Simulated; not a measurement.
Input of a run:

The input input.yaml:

```yaml
crystal:
  lattice:
    - [4.032, 0.0, 0.0]
    - [0.0, 4.032, 0.0]
    - [0.0, 0.0, 4.032]
  atoms:
    - { symbol: Tl, position: [0.497808, 0.509973, 0.500461] }
    - { symbol: Sr, position: [0.991454, 0.030245, 0.007072] }
kpoints:
  mp_grid: { grid: [7, 7, 7] }
scf:
  occupations: { method: methfessel_paxton, width: 0.2 }
hamiltonian:
  xc: pbesol
  pseudopotentials: { kind: all_electron, lapw: { basis_error: 0.001 } }
output:
  forces: true
  stress: true
relax:
  f_tol: 0.005
  max_steps: 60
```

Potentials or basis: all-electron LAPW, scalar-relativistic.

The run is started by

```sh
$ dft run input.yaml --threads 1 --pin off --max-ram 3072MiB --backend cpu --events-out ev --progress --plain --runs-dir out
```

Question: What does it give for the energy gained by relaxing?

Answer: 3.7 meV/atom.

Step by step:
| step | energy change (eV) | largest force (eV/Å) |
| --- | --- | --- |
| 1 | 0.0000 | 0.1650 |
| 2 | -0.0071 | 0.0325 |
| 3 | -0.0074 | 0.0009 |
| 4 | -0.0074 | 0.0009 |

Spin-orbit coupling is left out, which matters for the levels of Tl.

Timing: the PBEsol relaxation behind this (2 atoms in its input) took 3.3 min (wall time) on one thread of Arm Neoverse V2, with a peak memory of 0.59 GiB. The host was shared, so the time is rough. The program was a development build.
